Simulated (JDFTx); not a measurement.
The system is BiTeBr.

```xyz
3
Lattice="4.3096 0.0000 0.0000 -2.1548 3.7322 0.0000 0.0000 0.0000 6.8078" Properties=species:S:1:pos:R:3 pbc="T T T"
Bi    0.0000    0.0000    0.0419
Te    0.0000    2.4882    1.7764
Br    2.1548    1.2441    4.9896
```

The cell is a database's computed one.

| Quantity | Value |
| --- | --- |
| Program | JDFTx 1.7.0 (patched build) |
| Task | relaxation of cell and atoms |
| Functional | PBEsol |
| Potentials or basis | PseudoDojo-SR-PBEsol-0.4.1-standard with smoothed tails |
| Cutoff | 1088 eV |
| Density cutoff | 8708 eV |
| k mesh | 5 × 5 × 3 |
| Occupations | fermi-dirac, width 0.05 eV |
| Spin | no spin polarisation |

At the start: pressure -1.0 GPa; volume 36.50 Å³/atom.

Q: Where does the relaxation end?

A: Over 27 steps the energy falls by 5.7 meV/atom and the volume is 34.29 Å³/atom (-6.0 %); space group P3m1 (No. 156, to 0.05 Å).

Step by step:
```tsv
step	energy change (eV)	largest force (eV/Å)	pressure (GPa)	volume (Å³)
1	0.0000	0.0854	-0.98	109.50
2	-0.0020	0.0622	-0.84	109.20
3	-0.0063	0.0328	-0.41	108.18
4	-0.0080	0.0617	-0.17	107.37
5	-0.0092	0.0951	0.12	106.25
6	-0.0096	0.1168	0.33	105.28
7	-0.0093	0.1240	0.38	105.21
8	-0.0103	0.1045	0.26	105.32
9	-0.0122	0.0447	-0.04	105.54
10	-0.0128	0.0242	-0.09	105.36
11	-0.0138	0.0169	-0.14	105.01
12	-0.0146	0.0343	-0.01	104.56
13	-0.0160	0.1012	0.28	102.87
14	-0.0157	0.1197	0.35	102.78
15	-0.0160	0.1026	0.31	102.81
16	-0.0168	0.0182	0.09	103.02
17	-0.0169	0.0095	0.03	103.08
18	-0.0170	0.0029	0.00	103.12
19	-0.0170	0.0034	0.00	103.11
20	-0.0170	0.0062	0.00	103.08
21	-0.0171	0.0156	0.04	102.95
22	-0.0171	0.0192	0.04	102.87
23	-0.0171	0.0197	0.05	102.87
24	-0.0171	0.0170	0.04	102.88
25	-0.0171	0.0057	0.00	102.90
26	-0.0171	0.0017	-0.01	102.91
27	-0.0171	0.0024	-0.01	102.88
```

Final structure:
```
CELL_PARAMETERS angstrom
4.27236 0.00000 0.00000
-2.13618 3.69997 0.00000
0.00000 0.00000 6.50840
ATOMIC_POSITIONS crystal
Bi 0.00000 0.00000 0.00630
Te 0.33333 0.66667 0.27294
Br 0.66667 0.33333 0.72076
```

Caveat: the k mesh is coarse; the plane waves are those of the starting cell, so after so large a change of volume the result is rough; this functional lacks dispersion, which binds the layers, so the pressure and a relaxed spacing across them are unreliable.

The PBEsol cell relaxation behind this (3 atoms in its input) took 24 min of wall time on 2 threads of Arm Neoverse V2. The command was `jdftx -c 2 -i BiTeBr.in -o BiTeBr.out`. The host was shared with other jobs, which can slow a run.
